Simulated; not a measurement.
La2Bi under changes of volume

One of the cells (34.513 Å³/atom); the others are scaled copies at fixed shape and fractional positions:

```xyz
6
Lattice="-2.3500 2.3500 9.3739 2.3500 -2.3500 9.3739 2.3500 2.3500 -9.3739" Properties=species:S:1:pos:R:3 pbc="T T T"
Bi    0.0000    0.0000    2.5666
Bi    0.0000    0.0000   16.1812
La    0.0000    0.0000    5.9851
La    0.0000    0.0000   12.7628
La    0.0000    2.3500    0.0000
La    2.3500    0.0000    0.0000
```

The cell comes from a database or a generator and needn't be the stable form of this composition.

```yaml
Program: an electronic-structure code
Functional: PBE
Potentials_or_basis: built-in PAW
Cutoff: "420 eV (not typed: the program's choice for these potentials)"
k_mesh: 8 × 8 × 8
Occupations: fermi-dirac, width 0.05 eV
Spin: no spin polarisation
```

```tsv
volume (Å³/atom)	energy over the lowest point (meV/atom)	pressure (GPa)	largest force (eV/Å)
32.442	?	?	?
33.132	7.76	2.0	0.122
33.823	1.62	0.9	0.109
34.513	0.00	-0.1	0.098
35.203	2.46	-1.0	0.091
35.893	8.58	-1.8	0.101
36.584	18.02	-2.5	0.110
```

What does the run at 32.442 Å³/atom give?

Energy over the lowest point 18.92 meV/atom; pressure 3.2 GPa; largest force 0.136 eV/Å.

Worked out: A Birch-Murnaghan fit of order 3 (a polynomial in V^(-2/3)) to the other rows has its minimum at 34.43 Å³/atom with B0 = V·E''(V) = 48 GPa and B' = 4.2 at fixed shape and positions, which overstates the stiffness. It gives 18.92 meV/atom at 32.442 Å³/atom, against the run's 18.92, and -dE/dV = 3.2 GPa, against 3.2.

Energies are extrapolated to zero smearing.

Time and hardware: 7 timed runs behind this (PBE single point; inputs of 6 atoms) needed 24 to 36 s of wall time each (median 26 s), on 2 threads of Arm Neoverse V1. Launch command: `dft run input.yaml --threads 2 --pin off --max-ram 5120MiB --backend cpu --events-out ev --progress --plain --runs-dir out`. The hosts were shared with other jobs. The program was a development build.
